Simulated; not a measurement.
# Compressing BaMg2Sb2: a fit and a missing row

BaMg2Sb2, P-3m1, a = 4.708 Å, c = 7.964 Å. The structure is a COD entry; whether it is the stable form wasn't checked. The program: LDA, PAW, 420 eV, Γ-centred 6×6×4 mesh on 5 atoms, Gaussian smearing 0.02 eV; no spin polarisation. Shape and atoms are relaxed at each volume; pressure is positive in compression.

| V (Å³/atom) | P (GPa) |
| --- | --- |
| 26.904 | 7.14 |
| 27.821 | ? |
| 28.738 | 3.00 |
| 29.655 | 1.37 |
| 30.572 | -0.01 |
| 31.489 | -1.19 |
| 32.407 | -2.20 |
| 33.630 | -3.32 |

**Question.** Take V0 = 30.572 Å³/atom, count pressures from its P0 = -0.01 GPa, fit the third-order Birch–Murnaghan form to the other rows, and predict the missing pressure.

**Answer.** With the Eulerian strain f = ½[(V0/V)^(2/3) − 1] and y = (P − P0)/[3f(1 + 2f)^(5/2)], the form is the line y = B0 + 1.5 B0 (B0′ − 4) f. Rows (f, y): 0.04447, 43.3; 0.02105, 43.0; 0.01026, 42.6; -0.00975, 42.4; -0.01906, 42.2; -0.03079, 42.0. Means f = 0.002697, y = 42.583; Σ(Δf)² = 0.003889, ΣΔfΔy = 0.06787; the slope is their ratio. y = 42.54 + 17.45 f GPa, so B0 = 42.5 GPa and B0′ = 4 + 2 × (17.45)/(3 × 42.54) = 4.27. At V = 27.821, f = 0.03244, y = 43.11 and P = 4.90 GPa. The run gave 4.90 GPa, the same to the digits shown.

Wall times with 5 atoms in the input, where recorded: LDA fixed-volume relaxation (7 runs), 26 to 32 s each; LDA cell relaxation, 43 s. They ran on one thread of Arm Neoverse V2. This isn't a like-for-like benchmark. The hosts were shared, so the times are rough. The program was a development build.
